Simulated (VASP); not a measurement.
# Li2O (Fm-3m) in VASP: further runs

One crystal, Li2O, is run at these levels: optB88-vdW, r2SCANh+D3(BJ), vdW-DF-cx, PBE+D3; tasks: elastic constants, optical spectrum, density of states.

All numbers are computed with VASP 6.6.1; they aren't measurements. Logs are shortened: lines on timing, memory, paths and dates and some standing lists are left out, and cuts for length are marked.

## (1) The crystal as given

Symmetry: Fm-3m, No. 225, cubic system. The conventional cell has a = 4.654 Å, b = 4.654 Å, c = 4.654 Å, α = 90.00°, β = 90.00°, γ = 90.00°. O (site symmetry m-3m) is surrounded by 8 Li at 2.02 Å. Li (site symmetry -43m) is surrounded by 4 O at 2.02 Å.

The cell comes from a database or a generator and needn't be the stable form of this composition.

## (2) Elastic constants, optB88-vdW, collinear spin, random start

Input file POSCAR:

```
Li2O
1.0
    0.0000000000      2.3268543819      2.3268543819
    2.3268543819      0.0000000000      2.3268543819
    2.3268543819      2.3268543819      0.0000000000
O Li
1 2
Direct
    0.0000000000      0.0000000000      0.0000000000
    0.2500000000      0.2500000000      0.2500000000
    0.7500000000      0.7500000000      0.7500000000
```

Input file INCAR.step1:

```
SYSTEM = Li2O
PREC = Accurate
ENCUT = 600
EDIFF = 1E-8
ISMEAR = -5
SIGMA = 0.05
LREAL = .False.
LASPH = .True.
NELM = 80
ALGO = Fast
ISIF = 3
LWAVE = .False.
LCHARG = .False.
ISPIN = 2
MAGMOM = -0.08 0 0
LORBIT = 11
GGA = BO
LUSE_VDW = .True.
AGGAC = 0.0
PARAM1 = 0.1833333333
PARAM2 = 0.22
IBRION = 2
NSW = 40
EDIFFG = -0.002
```

Input file INCAR.step2:

```
SYSTEM = Li2O
PREC = Accurate
ENCUT = 600
EDIFF = 1E-8
ISMEAR = -5
SIGMA = 0.05
LREAL = .False.
LASPH = .True.
NELM = 80
ALGO = Fast
ISIF = 3
LWAVE = .False.
LCHARG = .False.
ISPIN = 2
MAGMOM = -0.08 0 0
LORBIT = 11
GGA = BO
LUSE_VDW = .True.
AGGAC = 0.0
PARAM1 = 0.1833333333
PARAM2 = 0.22
IBRION = 6
NFREE = 2
POTIM = 0.015
NSW = 1
```

Input file KPOINTS:

```
Automatic mesh
0
Gamma
  7 7 7
  0 0 0
```

Potentials or basis: VASP PAW PBE potentials, release 64 (O, Li_sv).

On the command line:

```sh
> cat potpaw_PBE.64/O/POTCAR potpaw_PBE.64/Li_sv/POTCAR > POTCAR
> cp INCAR.step1 INCAR
> mpirun -np 1 vasp_std > vasp.out
> cp CONTCAR POSCAR
> cp INCAR.step2 INCAR
> mpirun -np 1 vasp_std > vasp.out
```

OUTCAR:

```text
SYSTEM = Li2O
   PREC = Accurate
   ENCUT = 600
   EDIFF = 1E-8
   ISMEAR = -5
   LREAL = .False.
   LASPH = .True.
   NELM = 80
   ISIF = 3
   ISPIN = 2
   LORBIT = 11
   GGA = BO
   IBRION = 6
   NFREE = 2
   POTIM = 0.015
   NSW = 1

 ion  position               nearest neighbor table
   1  0.000  0.000  0.000-   2 1.99   3 1.99   3 1.99   3 1.99   3 1.99   2 1.99   2 1.99   2 1.99

   2  0.250  0.250  0.250-   1 1.99   1 1.99   1 1.99   1 1.99   3 2.30   3 2.30   3 2.30   3 2.30
                             3 2.30   3 2.30
   3  0.750  0.750  0.750-   1 1.99   1 1.99   1 1.99   1 1.99   2 2.30   2 2.30   2 2.30   2 2.30
                             2 2.30   2 2.30

  LATTYP: Found a face centered cubic cell.
 ALAT       =     4.5950364010

  Lattice vectors:

 A1 = (   0.0000000000,   2.2975182005,   2.2975182005)
 A2 = (   2.2975182005,   0.0000000000,   2.2975182005)
 A3 = (   2.2975182005,   2.2975182005,   0.0000000000)

Analysis of symmetry for initial positions (statically):
=====================================================================
 Subroutine PRICEL returns:
 Original cell was already a primitive cell.

 Routine SETGRP: Setting up the symmetry group for a
 face centered cubic supercell.

 Subroutine GETGRP returns: Found 48 space group operations
 (whereof 48 operations were pure point group operations)
 out of a pool of 48 trial point group operations.

The static configuration has the point symmetry O_h .

Analysis of symmetry for dynamics (positions and initial velocities):
=====================================================================
 Subroutine PRICEL returns:
 Original cell was already a primitive cell.

 Routine SETGRP: Setting up the symmetry group for a
 face centered cubic supercell.

 Subroutine GETGRP returns: Found 48 space group operations
 (whereof 48 operations were pure point group operations)
 out of a pool of 48 trial point group operations.

The dynamic configuration has the point symmetry O_h .

Analysis of structural, dynamic, and magnetic symmetry:
=====================================================================
 Subroutine PRICEL returns:
 Original cell was already a primitive cell.

 Routine SETGRP: Setting up the symmetry group for a
 face centered cubic supercell.

 Subroutine GETGRP returns: Found 48 space group operations
 (whereof 48 operations were pure point group operations)
 out of a pool of 48 trial point group operations.

The overall configuration has the point symmetry O_h .

 Subroutine INISYM returns: Found 48 space group operations
 (whereof 48 operations are pure point group operations),
 and found     1 'primitive' translations

----------------------------------------------------------------------------------------

                                     Primitive cell

  volume of cell :      24.2553

  direct lattice vectors                    reciprocal lattice vectors
     0.000000000  2.297518200  2.297518200    -0.217626132  0.217626132  0.217626132
     2.297518200  0.000000000  2.297518200     0.217626132 -0.217626132  0.217626132
     2.297518200  2.297518200  0.000000000     0.217626132  0.217626132 -0.217626132

  length of vectors
     3.249181399  3.249181399  3.249181399     0.376939518  0.376939518  0.376939518

  position of ions in fractional coordinates (direct lattice)
     0.000000000  0.000000000  0.000000000
     0.250000000  0.250000000  0.250000000
     0.750000000  0.750000000  0.750000000

  ion indices of the primitive-cell ions
   primitive index   ion index
                 1           1
                 2           2
                 3           3

----------------------------------------------------------------------------------------

 KPOINTS: Automatic mesh

Automatic generation of k-mesh.
 Grid dimensions read from file:
 generate k-points for:    7    7    7

 Generating k-lattice:

  Cartesian coordinates                     Fractional coordinates (reciprocal lattice)
    -0.031089447  0.031089447  0.031089447     0.142857143  0.000000000  0.000000000
     0.031089447 -0.031089447  0.031089447     0.000000000  0.142857143  0.000000000
     0.031089447  0.031089447 -0.031089447     0.000000000  0.000000000  0.142857143
[... 117 lines left out ...]
  -------------------------------------------------------------------------------------
  Total        0.0137678      0.0137678      0.0137678      0.0000000      0.0000000     -0.0000000
  in kB        0.9094246      0.9094246      0.9094246      0.0000000      0.0000000     -0.0000000
  external PRESSURE =       0.9094246 kB  Pullay stress =       0.0000000 kB
[... 104 lines left out ...]
  energy  without entropy=      -11.3189519355  energy(sigma->0) =      -11.31895194

Total vdW correction in eV:      2.5928046

[... ionic steps 4 to 14 ...]

--------------------------------------- Ionic step       15  -------------------------------------------

 number of electron      12.0000001 magnetization       0.0000000

 number of electron      12.0000001 magnetization      -0.0000000
[... 79 lines left out ...]
 number of electron      12.0000002 magnetization      -0.0000000

 number of electron      12.0000002 magnetization       0.0000000

 Free energy of the ion-electron system (eV)
  ---------------------------------------------------
  ext. energy  EPLUGINS =         0.00000000
  ---------------------------------------------------
  free energy    TOTEN  =       -11.32216611 eV

  energy without entropy =      -11.32216611  energy(sigma->0) =      -11.32216611

 E-fermi :   1.3910     XC(G=0):  -9.8612

 val. band max:        1.2542624924   @ k =   0.0000   0.0000   0.0000
 cond. band min:       6.5837628666   @ k =   0.4286   0.4286   0.0000
 fundamental gap:      5.3295003742
 Fermi energy:         1.3910387830

 spin component 1

 k-point     1 :       0.0000    0.0000    0.0000
  band No.  band energies     occupation
      1     -42.0154      1.00000
      2     -41.6767      1.00000
      3     -14.1335      1.00000
      4       1.2253      1.00000
      5       1.2402      1.00000
      6       1.2543      1.00000
      7       6.8263      0.00000
      8      13.2895      0.00000
      9      13.2913      0.00000
     10      13.2921      0.00000
[... 287 lines left out ...]
 k-point    24 :       0.0000    0.1429    0.1429
  band No.  band energies     occupation
      1     -41.9903      1.00000
      2     -41.6944      1.00000
      3     -14.0811      1.00000
      4       0.7582      1.00000
      5       0.9318      1.00000
      6       0.9598      1.00000
      7       7.3804      0.00000
      8      13.4960      0.00000
      9      13.5044      0.00000
     10      13.8793      0.00000

 [... further k-points ...]

 spin component 2

 k-point     1 :       0.0000    0.0000    0.0000
  band No.  band energies     occupation
      1     -42.0154      1.00000
      2     -41.6767      1.00000
      3     -14.1335      1.00000
      4       1.2253      1.00000
      5       1.2402      1.00000
      6       1.2543      1.00000
      7       6.8263      0.00000
      8      13.2895      0.00000
      9      13.2913      0.00000
     10      13.2921      0.00000
[... 287 lines left out ...]
 k-point    24 :       0.0000    0.1429    0.1429
  band No.  band energies     occupation
      1     -41.9903      1.00000
      2     -41.6944      1.00000
      3     -14.0811      1.00000
      4       0.7582      1.00000
      5       0.9318      1.00000
      6       0.9598      1.00000
      7       7.3804      0.00000
      8      13.4960      0.00000
      9      13.5044      0.00000
     10      13.8793      0.00000

 [... further k-points ...]

------------------------ aborting loop because EDIFF is reached ----------------------------------------

  FORCE on cell =-STRESS in cart. coord.  units (eV):
  Direction    XX          YY          ZZ          XY          YZ          ZX
  --------------------------------------------------------------------------------------
  -------------------------------------------------------------------------------------
  Total        0.0155113      0.0144109      0.0144109      0.0000000      0.0053296      0.0000000
  in kB        1.0245921      0.9519054      0.9519054      0.0000000      0.3520459      0.0000000
  external PRESSURE =       0.9761343 kB  Pullay stress =       0.0000000 kB
[... 22 lines left out ...]
  energy  without entropy=      -11.3221661121  energy(sigma->0) =      -11.32216611

Total vdW correction in eV:      2.6019114

 INTERNAL STRAIN TENSORS FROM STRAINED CELLS
 ============================================

 INTERNAL STRAIN TENSOR FOR ION    1 for displacements in x,y,z  (eV/Angst):
          X           Y           Z          XY          YZ          ZX
  --------------------------------------------------------------------------------
  x    -0.00000    -0.00000    -0.00000     0.00000    -0.00000     0.00000
  y    -0.00000    -0.00000     0.00000    -0.00000     0.00000     0.00000
  z     0.00000    -0.00000     0.00000    -0.00000    -0.00000     0.00000

 INTERNAL STRAIN TENSORS FROM DISPLACED ATOMS
 ============================================

 INTERNAL STRAIN TENSOR FOR ION    1 for displacements in x,y,z  (eV/Angst):
          X           Y           Z          XY          YZ          ZX
  --------------------------------------------------------------------------------
  x     0.00000     0.00000     0.00000     0.00000     0.00000     0.00000
  y     0.00000     0.00000     0.00000     0.00000     0.00000     0.00000
  z     0.00000     0.00000     0.00000     0.00000     0.00000     0.00000

 INTERNAL STRAIN TENSOR FOR ION    3 for displacements in x,y,z  (eV/Angst):
          X           Y           Z          XY          YZ          ZX
  --------------------------------------------------------------------------------
  x    -0.00000     0.00000     0.00000     0.00000     0.35692     0.00000
  y     0.00000    -0.00000     0.00000     0.00000     0.00000     0.35692
  z     0.00000     0.00000    -0.00000     0.35692     0.00000     0.00000

 Eigenvectors and eigenvalues of the dynamical matrix
 ----------------------------------------------------

   1 f  =   15.993802 THz   100.492019 2PiTHz  533.495795 cm-1    66.145019 meV
             X         Y         Z           dx          dy          dz
      0.000000  0.000000  0.000000     0.000000    0.000000    0.000000
      1.148759  1.148759  1.148759     0.063679   -0.020755    0.703928
      3.446277  3.446277  3.446277    -0.063679    0.020755   -0.703928
[... 43 lines left out ...]
   9 f/i=    0.015527 THz     0.097558 2PiTHz    0.517919 cm-1     0.064214 meV
             X         Y         Z           dx          dy          dz
      0.000000  0.000000  0.000000     0.141744    0.012190   -0.715250
      1.148759  1.148759  1.148759     0.094040    0.008087   -0.474531
      3.446277  3.446277  3.446277     0.094040    0.008087   -0.474531

--------------------------------------------------------------------------------------------------------

 ELASTIC MODULI CONTR FROM IONIC RELAXATION (kBar)
 Direction    XX          YY          ZZ          XY          YZ          ZX
 --------------------------------------------------------------------------------
 XX          -0.0000      0.0000      0.0000     -0.0000      0.0000     -0.0000
 YY           0.0000     -0.0000     -0.0000     -0.0000     -0.0000      0.0000
 ZZ           0.0000     -0.0000     -0.0000      0.0000     -0.0000     -0.0000
 XY          -0.0000     -0.0000      0.0000     -2.2938     -0.0000     -0.0000
 YZ           0.0000     -0.0000     -0.0000     -0.0000     -2.2938     -0.0000
 ZX          -0.0000      0.0000     -0.0000     -0.0000     -0.0000     -2.2938
 --------------------------------------------------------------------------------

 TOTAL ELASTIC MODULI (kBar)
 Direction    XX          YY          ZZ          XY          YZ          ZX
 --------------------------------------------------------------------------------
 XX        2065.8308    194.8285    194.8285      0.0000      0.0000     -0.0000
 YY         194.8285   2065.8308    194.8285      0.0000      0.0000      0.0000
 ZZ         194.8285    194.8285   2065.8308      0.0000     -0.0000     -0.0000
 XY           0.0000      0.0000      0.0000    598.6627     -0.0000     -0.0000
 YZ           0.0000      0.0000     -0.0000     -0.0000    598.6627     -0.0000
 ZX          -0.0000      0.0000     -0.0000     -0.0000     -0.0000    598.6627
 --------------------------------------------------------------------------------

 total charge

# of ion       s       p       d       tot
------------------------------------------
    1        1.522   3.517   0.000   5.039
    2        2.037   0.106   0.000   2.143
    3        2.037   0.106   0.000   2.143
--------------------------------------------------
tot          5.596   3.729   0.000   9.326

 magnetization (x)

# of ion       s       p       d       tot
------------------------------------------
    1       -0.000   0.000   0.000  -0.000
    2       -0.000   0.000   0.000  -0.000
    3       -0.000   0.000   0.000  -0.000
--------------------------------------------------
tot         -0.000   0.000   0.000  -0.000
```

It took 18 min on 1 thread of Intel Xeon 6975P-C (Granite Rapids), shared host; peak memory 0.41 GiB.

Results:

- Relaxed volume: 8.09 Å³/atom
- Relaxed cell: a = 3.249 Å, b = 3.249 Å, c = 3.249 Å, α = 60.00°, β = 60.00°, γ = 60.00°
- Space group after relaxing (to 0.05 Å): Fm-3m (No. 225)
- Net moment: 0.00 μB per cell
- Valence electrons inside the program's atomic spheres: O 5.04; Li 2.14
- Elastic constants C11, C12, C44: 207, 19, 60 GPa
- Voigt bulk modulus: 82 GPa
- Highest phonon frequency at Γ, LO-TO splitting left out: 533 cm⁻¹

Step by step:
| step | energy change (eV) | largest force (eV/Å) | pressure (GPa) | volume (Å³) |
| --- | --- | --- | --- | --- |
| 1 | 0.0000 | 0.0000 | -2.89 | 25.20 |
| 2 | -0.0072 | 0.0000 | -1.28 | 24.65 |
| 3 | -0.0087 | 0.0000 | 0.01 | 24.26 |

Final structure:
```cif
data_structure
_symmetry_space_group_name_H-M 'P 1'
_symmetry_Int_Tables_number 1
_cell_length_a 3.2492
_cell_length_b 3.2492
_cell_length_c 3.2492
_cell_angle_alpha 60.000
_cell_angle_beta 60.000
_cell_angle_gamma 60.000
_cell_volume 24.26
loop_
_atom_site_label
_atom_site_type_symbol
_atom_site_fract_x
_atom_site_fract_y
_atom_site_fract_z
_atom_site_occupancy
O1 O 0.00000 0.00000 0.00000 1
Li1 Li 0.25000 0.25000 0.25000 1
Li2 Li 0.75000 0.75000 0.75000 1
```

Phonon frequencies in cm⁻¹ (negative: imaginary):
```csv
q point,frequencies
"(0.000, 0.000, 0.000)",-1 -1 -1 447 447 447 533 533 533
```

Elastic tensor in Voigt notation (GPa, in the Cartesian axes of the cell as first typed):
```
207  19  19   0   0   0
 19 207  19   0   0   0
 19  19 207   0   0   0
  0   0   0  60   0   0
  0   0   0   0  60   0
  0   0   0   0   0  60
```

Clamped-ion elastic tensor (GPa):
```
207  19  19   0   0   0
 19 207  19   0   0   0
 19  19 207   0   0   0
  0   0   0  60   0   0
  0   0   0   0  60   0
  0   0   0   0   0  60
```

Caveat: the cutoff is under 1.25 times the usual one of these potentials, so pressure, stress and relaxed cells hold a basis-set (Pulay) error; the PAW data sets were made with another functional, which shifts forces and pressure a little.

(Part 1 of 4 ends here.)
